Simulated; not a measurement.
GdTl, DFT, LDA, all-electron LAPW, scalar-relativistic, run on 1 thread of Arm Neoverse V1 on a shared host.

Structure from Materials Project entry mp-19966 (possibly hypothetical), not relaxed further. The listed cell was then made from it by scaling, straining or moving an atom.

Command: `dft run input.yaml --threads 1 --pin off --max-ram 3072MiB --backend cpu --events-out ev --progress --plain --runs-dir out`

```yaml
crystal:
  lattice:
    - [3.8637490899, 0.0, 0.0]
    - [0.0, 3.8637490899, 0.0]
    - [0.0, 0.0, 3.8637490899]
  atoms:
    - { symbol: Gd, position: [0.0, 0.0, 0.0], spin: 7.0 }
    - { symbol: Tl, position: [0.5, 0.5, 0.5] }
magnetization:
  spin_polarized: true
kpoints:
  mp_grid: { grid: [10, 10, 10] }
scf:
  occupations: { method: fermi_dirac, width: 0.05 }
hamiltonian:
  xc: lda
  pseudopotentials: { kind: all_electron, lapw: { basis_error: 0.0005 } }
output:
  forces: true
  stress: true
  eigenvalues: true
```

Problem. How large is the problem that the program sets up?

Solution. 56 irreducible k-points, 365 plane waves at Γ, 46 bands.

Problem. Estimate the wall time and the peak memory.

Solution. 76 s of wall time for 13 SCF iterations, with a peak of 0.62 GiB. Times on shared machines scatter by tens of per cent.

Problem. And the same cell and mesh by frozen-core PAW, asked for forces, stress, eigenvalues, efg, on the same hardware?

Solution. 15 s, peak memory 0.48 GiB.

Problem. And the same cell and mesh by all-electron PAW (datasets made for this crystal), asked for forces, stress, eigenvalues, efg, on the same hardware?

Solution. 44 s, peak memory 0.9 GiB.
